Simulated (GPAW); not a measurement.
# BeSe (F-43m) in GPAW: a series of runs

One crystal, BeSe, is run at these levels: PBE0, HSE06, PBE; tasks: single point.

All numbers are computed with GPAW 26.7.0; they aren't measurements. Logs are shortened: lines on timing, memory, paths and dates and some standing lists are left out, and cuts for length are marked. The log counts tension as positive stress, the text compression.

## (1) Starting point

Symmetry: F-43m, No. 216, cubic system. Conventional cell: a = 5.070 Å, b = 5.070 Å, c = 5.070 Å, α = 90.00°, β = 90.00°, γ = 90.00°. Se (site symmetry -43m) has 4 Be at 2.20 Å as nearest neighbours. Be (site symmetry -43m) is surrounded by 4 Se at 2.20 Å.

## (2) Single point, PBE0

Contents of run.py:

```python
from ase import Atoms
from ase.dft.bandgap import bandgap
from ase.io import write
from ase.parallel import parprint
from gpaw import GPAW, PW

atoms = Atoms(['Se', 'Be'],
              cell=[[0.0, 2.535, 2.535],
                    [2.535, 0.0, 2.535],
                    [2.535, 2.535, 0.0]],
              scaled_positions=[[0.75, 0.75, 0.75],
                                [0.0, 0.0, 0.0]],
              pbc=True)

calc = GPAW(mode=PW(600),
            xc='PBE0',
            kpts={'size': (6, 6, 6), 'gamma': True},
            occupations={'name': 'fermi-dirac', 'width': 0.05},
            nbands=9,
            convergence={'density': 1e-05, 'energy': 1e-05},
            maxiter=60,
            txt='gpaw.txt')
atoms.calc = calc
energy = atoms.get_potential_energy()
forces = atoms.get_forces()
calc.write('gs.gpw')
write('result.traj', atoms)
parprint(f'Energy: {energy:.6f} eV')
parprint('Forces (eV/A):')
parprint(forces.round(4))
parprint('Fermi level:', round(calc.get_fermi_level(), 4), 'eV')
parprint(f'Gap: {bandgap(calc)[0]:.4f} eV, direct: {bandgap(calc, direct=True)[0]:.4f} eV')
```

Potentials or basis: GPAW PAW data sets (gpaw-data 1.2.1), pw.

Launch:

```sh
$ OMP_NUM_THREADS=1 mpirun -n 8 gpaw python run.py
```

gpaw.txt:

```text
__  _  _
 | _ |_)|_||  |
 |__||  | ||/\| - 26.7.0

Input parameters:
  mode=PW(ecut=600.0),
  convergence={'density': 1e-05, 'energy': 1e-05},
  kpts=MonkhorstPack(size=(6, 6, 6), gamma=True),
  maxiter=60,
  nbands=9,
  occupations=Occupations(name='fermi-dirac', width=0.05),
  xc=XC(name='PBE0')

Diagonalizing LCAO Hamiltonian
Converting LCAO to pw mode

                   Se

       Be

Atoms  # Å, Bohr magnetons
|   | symbol |        x |        y |        z |    initial magnetic moments |
|---|--------|----------|----------|----------|-----------------------------|
| 0 |     Se | 3.802500 | 3.802500 | 3.802500 | ( 0.0000,  0.0000,  0.0000) |
| 1 |     Be | 0.000000 | 0.000000 | 0.000000 | ( 0.0000,  0.0000,  0.0000) |

Unit cell  # Å
| periodic |        x |        y |        z |  lengths |    angles |
|----------|----------|----------|----------|----------|-----------|
|      yes | 0.000000 | 2.535000 | 2.535000 | 3.585031 | 60.000000 |
|      yes | 2.535000 | 0.000000 | 2.535000 | 3.585031 | 60.000000 |
|      yes | 2.535000 | 2.535000 | 0.000000 | 3.585031 | 60.000000 |

Number of symmetries: 24
Symmetry operations  # r_c * U_cc + t_c -> r_c
|    | kind |            matrix            |
|----|------|------------------------------|
|  0 |  E   |  1, 0, 0,  0, 1, 0,  0, 0, 1 |
|  1 |  σ   |  1, 0, 0,  0, 0, 1,  0, 1, 0 |
|  2 |  σ   |  1, 0,-1,  0, 1,-1,  0, 0,-1 |
|  3 |  C3  |  1, 0,-1,  0, 0,-1,  0, 1,-1 |
|  4 |  C3  |  1,-1, 0,  0,-1, 1,  0,-1, 0 |
|  5 |  σ   |  1,-1, 0,  0,-1, 0,  0,-1, 1 |
|  6 |  σ   |  0, 1, 0,  1, 0, 0,  0, 0, 1 |
|  7 |  C3  |  0, 1, 0,  0, 0, 1,  1, 0, 0 |
|  8 |  C2  |  0, 1,-1,  1, 0,-1,  0, 0,-1 |
|  9 |  S4  |  0, 1,-1,  0, 0,-1,  1, 0,-1 |
| 10 |  C3  |  0, 0, 1,  1, 0, 0,  0, 1, 0 |
| 11 |  σ   |  0, 0, 1,  0, 1, 0,  1, 0, 0 |
| 12 |  S4  |  0, 0,-1,  1, 0,-1,  0, 1,-1 |
| 13 |  C3  |  0, 0,-1,  0, 1,-1,  1, 0,-1 |
| 14 |  S4  |  0,-1, 1,  1,-1, 0,  0,-1, 0 |
| 15 |  C2  |  0,-1, 1,  0,-1, 0,  1,-1, 0 |
| 16 |  C3  |  0,-1, 0,  1,-1, 0,  0,-1, 1 |
| 17 |  S4  |  0,-1, 0,  0,-1, 1,  1,-1, 0 |
| 18 |  S4  | -1, 1, 0, -1, 0, 1, -1, 0, 0 |
| 19 |  C3  | -1, 1, 0, -1, 0, 0, -1, 0, 1 |
| 20 |  C3  | -1, 0, 1, -1, 1, 0, -1, 0, 0 |
| 21 |  S4  | -1, 0, 1, -1, 0, 0, -1, 1, 0 |
| 22 |  σ   | -1, 0, 0, -1, 1, 0, -1, 0, 1 |
| 23 |  C2  | -1, 0, 0, -1, 0, 1, -1, 1, 0 |

BZ-sampling:
  Number of BZ points: 216
  Number of IBZ points: 16

  Monkhorst-Pack size: [6, 6, 6]
  Monkhorst-Pack shift: [0.08333333333333333, 0.08333333333333333, 0.08333333333333333]

K-points  # in reciprocal-cell coordinates
|     |                                coordinates |     weight |
|-----|--------------------------------------------|------------|
|   0 | (  0.00000000,   0.00000000,   0.00000000) | 0.00462963 |
|   1 | (  0.16666667,   0.16666667,   0.00000000) | 0.02777778 |
|   2 | (  0.16666667,   0.16666667,   0.16666667) | 0.03703704 |
|   3 | (  0.33333333,   0.16666667,   0.16666667) | 0.05555556 |
|   4 | (  0.33333333,   0.33333333,  -0.33333333) | 0.05555556 |
|   5 | (  0.33333333,   0.33333333,   0.00000000) | 0.02777778 |
|   6 | (  0.33333333,   0.33333333,   0.16666667) | 0.11111111 |
|   7 | (  0.33333333,   0.33333333,   0.33333333) | 0.03703704 |
|   8 | (  0.50000000,   0.33333333,  -0.33333333) | 0.11111111 |
|   9 | (  0.50000000,   0.33333333,  -0.16666667) | 0.05555556 |
| ... |                                            |            |
|  15 | (  0.50000000,   0.50000000,   0.50000000) | 0.01851852 |

Plane wave coefficients: 1106
Cutoff: 600.0 eV

Spin-components: 1 (collinear spins)
Bands:           9
Projectors:      8
Spin-degeneracy: 2
Datatype:        complex128

Parallelization:
  kpt:    8
  domain: 1
  band:   1

Density:
  Valence electrons: 8.0
  Components: 1
  Grid points: [21 21 21]
  Charge: 0.0  # |e|

Potential:
  Grid points: [21 21 21]

species:
  Se:
    name:    Selenium
    Z:       34.0
    valence: 6
    core:    28
    charge:  0.0  # [|e|]
    compensation charges:
      type: gauss
      rc: 0.27  # [Å]
      lmax: 2
    cutoffs:
      filter: 1.77  # [Å]
      core: 2.67  # [Å]
    projectors
    | kind |    occ | energy [eV] | rcut [Å] |
    |------|--------|-------------|----------|
    |   4s |  2.000 |     -17.277 |    0.847 |
    |   4p |  4.000 |      -6.512 |    1.005 |
    |    s |        |       9.935 |    0.847 |
    |    p |        |      20.699 |    1.005 |
    |    d |        |       0.000 |    0.847 |

    Using partial waves for Se as LCAO basis

  Be:
    name:    Beryllium
    Z:       4.0
    valence: 2
    core:    2
    charge:  0.0  # [|e|]
    compensation charges:
      type: gauss
      rc: 0.25  # [Å]
      lmax: 2
    cutoffs:
      filter: 1.42  # [Å]
      core: 1.77  # [Å]
    projectors
    | kind |    occ | energy [eV] | rcut [Å] |
    |------|--------|-------------|----------|
    |   2s |  2.000 |      -5.610 |    0.794 |
    |   2p |  0.000 |      -2.018 |    0.794 |
    |    s |        |      21.602 |    0.794 |

    Using partial waves for Be as LCAO basis

Reference energy: -66501.717104  # eV

eigensolver:
  PPCG
  Converge bands: occupied
  niter=2

density mixing:
  MSR1-Mixer
  Pratt-step length: 0.05
  Maximum mixing coefficient: 0.75
  Old densities: 10
  SVD Regularization: 0.005
  Good broyden scale: 1.0
  Trust region scale: 1.0
  Backstep threshold: 4.0
  History deletion threshold: 6.0
  Fourier metric: weight=20.0, sigma=0.015

occupation numbers:
  Fermi-Dirac:
    width: 0.0500  # eV

poisson solver:
  ecut: 4800.0  # eV

xc functional:
  name: HYB_GGA_XC_PBEH with 2 nearest neighbor stencil

convergence criteria:
- Maximum integral of absolute [dens]ity change: 1e-05 electrons / valence electron
- Maximum [total energy] change in last 3 cyles: 1e-05 eV / valence electron
- Maximum integral of absolute [eigenst]ate change: 4e-08 eV^2 / valence electron
maximum number of iterations: 60

IBZ(<points: 16, symmetries: 24>)
Occupied bands: 4
SCF iterations
|iter     | |      energy | eigst |  dens |
|---------|-|-------------|-------|-------|
|iter:   1| | -617.432635 | +0.04 |       |
|iter:   2| |  -10.609914 | -0.63 | -0.77 |
|iter:   3| |  -10.656706 | -1.75 | -0.93 |
|iter:   4| |  -10.576619 | -2.47 | -1.02 |
|iter:   5| |  -10.568922 | -2.59 | -1.34 |
|iter:   6| |  -10.568941 | -3.80 | -1.73 |
|iter:   7| |  -10.563981 | -3.28 | -1.77 |
|iter:   8| |  -10.563954 | -4.37 | -2.07 |
|iter:   9| |  -10.563959c| -5.28 | -2.33 |
|iter:  10| |  -10.563373 | -4.62 | -2.32 |
|iter:  11| |  -10.563332 | -5.22 | -2.70 |
|iter:  12| |  -10.563321c| -5.61 | -3.05 |
|iter:  13| |  -10.563324c| -6.81 | -3.89 |
|iter:  14| |  -10.563325c| -8.64c| -4.17 |
|iter:  15| |  -10.563325c| -8.46c| -4.42 |
|iter:  16| |  -10.563325c| -9.73c| -5.35c|

Converged in 16 steps
Energy contributions relative to reference atoms: (reference = -66501.717104)

Energy contributions:
  Kinetic:           9.944930
  Coulomb:          -7.959852
  Zero:             -0.311613
  External:          0.000000
  Xc:              595.683847
  Entropy:          -0.000000
  Spinorbit:         0.000000
  Hybrid_Xc_Cc:      -586.333313
  Hybrid_Xc_Vc:        -5.283286
  Hybrid_Xc_Vv:       -16.304038
  ----------------------------
  Free energy:     -10.563325
  Extrapolated:    -10.563325

dipole moment: (-1.262678, -1.262678, -1.262678)  # |e|*Ang

Fermi level: 5.440
Eigenvalues  # (at kpt = [0.000, 0.000, 0.000])
| band index |      eig [eV] | occ [0-2] |
|------------|---------------|-----------|
|          0 |       -11.043 |     2.000 |
|          1 |         4.453 |     2.000 |
|          2 |         4.453 |     2.000 |
|          3 |         4.453 |     2.000 |
|          4 |        10.927 |     0.000 |
|          5 |        11.245 |     0.000 |
|          6 |        11.245 |     0.000 |
|          7 |        11.245 |     0.000 |
|          8 |        18.783 |     0.000 |

Gap: 4.058 eV
Transition (v -> c):
  (s=0, k=0, n=3, [0.00, 0.00, 0.00]) -> (s=0, k=12, n=4, [0.50, 0.50, 0.00])
Direct/indirect transitions are different
Direct gap: 6.474 eV
Transition at: (s=0, k=0, n=3, [0.00, 0.00, 0.00])

Forces  # eV/Ang
|        x |        y |       z |
|----------|----------|---------|
|  0.00000 |  0.00000 | 0.00000 |  # Se   0
| -0.00000 | -0.00000 | 0.00000 |  # Be   1

# Writing to gs.gpw (mode='')
```

Run time: 23 min. Hardware: 8 MPI ranks of Intel Xeon at 2.70GHz, shared host; peak memory 0.2 GiB.

Results:

| Item | Value |
| --- | --- |
| Free energy | -10.5633 eV |
| Band gap on the k mesh | 4.06 eV, indirect (least direct gap 6.47 eV) |

Caveat: the PAW data sets were made with another functional, which shifts forces and pressure a little.

## (3) Single point, HSE06

run.py: that of step 2 with these lines changed.

```diff
@@ -15,3 +15,3 @@
 calc = GPAW(mode=PW(600),
-            xc='PBE0',
+            xc='HSE06',
             kpts={'size': (6, 6, 6), 'gamma': True},
```

Potentials or basis: GPAW PAW data sets (gpaw-data 1.2.1), pw.

Launch:

```sh
$ OMP_NUM_THREADS=1 mpirun -n 8 gpaw python run.py
```

Wall time 26 min (8 MPI ranks of Intel Xeon at 2.50GHz (Skylake/Cascade Lake), shared host); peak memory 0.19 GiB.

The run converged. Its results:

| Item | Value |
| --- | --- |
| Free energy | -22.9770 eV |
| Band gap on the k mesh | 3.37 eV, indirect (least direct gap 5.77 eV) |

Levels at points of the mesh, in eV from the valence-band top:
```tsv
k point	band 2	band 3	band 4	band 5
(0.00, 0.00, 0.00)	0.00	0.00	0.00	5.77
(0.50, 0.50, 0.00)	-5.84	-3.05	-3.05	3.37
(0.50, 0.50, 0.50)	-6.56	-1.23	-1.23	5.51
```

Caveat: the PAW data sets were made with another functional, which shifts forces and pressure a little.

## (4) Single point, PBE

Contents of run.py:

```python
from ase import Atoms
from ase.dft.bandgap import bandgap
from ase.io import write
from ase.units import GPa
from gpaw import GPAW, PW

atoms = Atoms(['Se', 'Be'],
              cell=[[0.0, 2.535, 2.535],
                    [2.535, 0.0, 2.535],
                    [2.535, 2.535, 0.0]],
              scaled_positions=[[0.75, 0.75, 0.75],
                                [0.0, 0.0, 0.0]],
              pbc=True)

calc = GPAW(mode=PW(650),
            xc='PBE',
            kpts={'size': (7, 7, 7), 'gamma': True},
            occupations={'name': 'fermi-dirac', 'width': 0.05},
            nbands=11,
            maxiter=120,
            txt='gpaw.txt')
atoms.calc = calc
energy = atoms.get_potential_energy()
forces = atoms.get_forces()
stress = atoms.get_stress()
calc.write('gs.gpw')
write('result.traj', atoms)
print(f'Energy: {energy:.6f} eV')
print('Forces (eV/A):')
print(forces.round(4))
print('Stress (GPa):', (stress / GPa).round(3))
print('Fermi level:', round(calc.get_fermi_level(), 4), 'eV')
print(f'Gap: {bandgap(calc)[0]:.4f} eV, direct: {bandgap(calc, direct=True)[0]:.4f} eV')
```

Potentials or basis: GPAW PAW data sets (gpaw-data 1.2.1), pw.

Launch:

```sh
$ OMP_NUM_THREADS=1 python run.py
```

gpaw.txt:

```text
__  _  _
 | _ |_)|_||  |
 |__||  | ||/\| - 26.7.0

Input parameters:
  mode=PW(ecut=650.0),
  kpts=MonkhorstPack(size=(7, 7, 7), gamma=True),
  maxiter=120,
  nbands=11,
  occupations=Occupations(name='fermi-dirac', width=0.05),
  xc=XC(name='PBE')

Diagonalizing LCAO Hamiltonian
Converting LCAO to pw mode

                   Se

       Be

Atoms  # Å, Bohr magnetons
|   | symbol |        x |        y |        z |    initial magnetic moments |
|---|--------|----------|----------|----------|-----------------------------|
| 0 |     Se | 3.802500 | 3.802500 | 3.802500 | ( 0.0000,  0.0000,  0.0000) |
| 1 |     Be | 0.000000 | 0.000000 | 0.000000 | ( 0.0000,  0.0000,  0.0000) |

Unit cell  # Å
| periodic |        x |        y |        z |  lengths |    angles |
|----------|----------|----------|----------|----------|-----------|
|      yes | 0.000000 | 2.535000 | 2.535000 | 3.585031 | 60.000000 |
|      yes | 2.535000 | 0.000000 | 2.535000 | 3.585031 | 60.000000 |
|      yes | 2.535000 | 2.535000 | 0.000000 | 3.585031 | 60.000000 |

Number of symmetries: 24
Symmetry operations  # r_c * U_cc + t_c -> r_c
|    | kind |            matrix            |
|----|------|------------------------------|
|  0 |  E   |  1, 0, 0,  0, 1, 0,  0, 0, 1 |
|  1 |  σ   |  1, 0, 0,  0, 0, 1,  0, 1, 0 |
|  2 |  σ   |  1, 0,-1,  0, 1,-1,  0, 0,-1 |
|  3 |  C3  |  1, 0,-1,  0, 0,-1,  0, 1,-1 |
|  4 |  C3  |  1,-1, 0,  0,-1, 1,  0,-1, 0 |
|  5 |  σ   |  1,-1, 0,  0,-1, 0,  0,-1, 1 |
[... 142 lines left out ...]
- Maximum [total energy] change in last 3 cyles: 0.0005 eV / valence electron
- Maximum integral of absolute [dens]ity change: 0.0001 electrons / valence electron
- Maximum integral of absolute [eigenst]ate change: 4e-08 eV^2 / valence electron
maximum number of iterations: 120

SCF iterations
|iter     | |      energy | eigst |  dens |
|---------|-|-------------|-------|-------|
|iter:   1| |   -8.853658 | -0.25 |       |
|iter:   2| |   -8.840304 | -2.52 | -0.96 |
|iter:   3| |   -8.747059 | -2.26 | -0.98 |
|iter:   4| |   -8.747571 | -3.12 | -1.56 |
|iter:   5| |   -8.747813c| -4.71 | -2.21 |
|iter:   6| |   -8.747815c| -6.35 | -3.56 |
|iter:   7| |   -8.747815c| -7.58c| -4.02c|

Converged in 7 steps
Energy contributions relative to reference atoms: (reference = -66501.717104)

Energy contributions:
  Kinetic:          17.474385
  Coulomb:         -15.488250
  Zero:             -0.066578
  External:          0.000000
  Xc:              -10.667373
  Entropy:          -0.000000
  Spinorbit:         0.000000
  ----------------------------
  Free energy:      -8.747815
  Extrapolated:     -8.747815

dipole moment: (-1.253371, -1.253371, -1.253371)  # |e|*Ang

Fermi level: 6.786
Eigenvalues  # (at kpt = [0.000, 0.000, 0.000])
| band index |      eig [eV] | occ [0-2] |
|------------|---------------|-----------|
|          0 |        -8.692 |     2.000 |
|          1 |         5.399 |     2.000 |
|          2 |         5.399 |     2.000 |
|          3 |         5.399 |     2.000 |
|          4 |        10.098 |     0.000 |
|          5 |        10.406 |     0.000 |
|          6 |        10.406 |     0.000 |
|          7 |        10.406 |     0.000 |
|          8 |        17.708 |     0.000 |
|          9 |        18.116 |     0.000 |
|         10 |        18.118 |     0.000 |

Gap: 2.661 eV
Transition (v -> c):
  (s=0, k=0, n=3, [0.00, 0.00, 0.00]) -> (s=0, k=16, n=4, [0.43, 0.43, 0.00])
Direct/indirect transitions are different
Direct gap: 4.700 eV
Transition at: (s=0, k=0, n=3, [0.00, 0.00, 0.00])

Forces  # eV/Ang
|        x |        y |        z |
|----------|----------|----------|
|  0.00000 | -0.00000 |  0.00000 |  # Se   0
| -0.00000 | -0.00000 | -0.00000 |  # Be   1

Stress tensor  # eV/Ang^3
|         x |         y |         z |
|-----------|-----------|-----------|
| -0.037147 | -0.000000 |  0.000000 |
| -0.000000 | -0.037147 |  0.000000 |
|  0.000000 |  0.000000 | -0.037147 |

# Writing to gs.gpw (mode='')
```

Wall time 18 s (1 thread of Intel Xeon at 2.50GHz (Skylake/Cascade Lake), shared host); peak memory 0.14 GiB.

Results:

* Free energy: -8.7478 eV
* Pressure: 6.0 GPa
* Band gap on the k mesh: 2.66 eV, indirect (least direct gap 4.70 eV)

Caveat: the cutoff is short for stress and forces, so pressures can be off by a GPa or more; an odd mesh through Γ misses points on the zone boundary, where band edges often lie. PBE gaps usually lie below the measured ones, often by a third to a half.

## (5) Overview

| level | k mesh | cutoff (eV) | maxiter | ranks | convergence | gap on the mesh (eV) |
| --- | --- | --- | --- | --- | --- | --- |
| PBE0 | 6 × 6 × 6 | 600 | 60 | 8 | - | 4.06 |
| HSE06 | 6 × 6 × 6 | 600 | 60 | 8 | - | 3.37 |
| PBE | 7 × 7 × 7 | 650 | 120 | - | default | 2.66 |

Alike in all rows: task single point; potentials or basis GPAW PAW data sets (gpaw-data 1.2.1), pw; no spin polarisation; cell as given; smearing fermi-dirac 0.05 eV.

On the cell as given the gap runs from 2.66 eV (PBE) to 4.06 eV (PBE0); the meshes differ, which moves gaps too.

Caveats: the PAW data sets were made with another functional, which shifts forces and pressure a little (some runs); the cutoff is short for stress and forces, so pressures can be off by a GPa or more (some runs); an odd mesh through Γ misses points on the zone boundary, where band edges often lie (some runs).

Absolute energies hang on the potentials; compare differences alone.
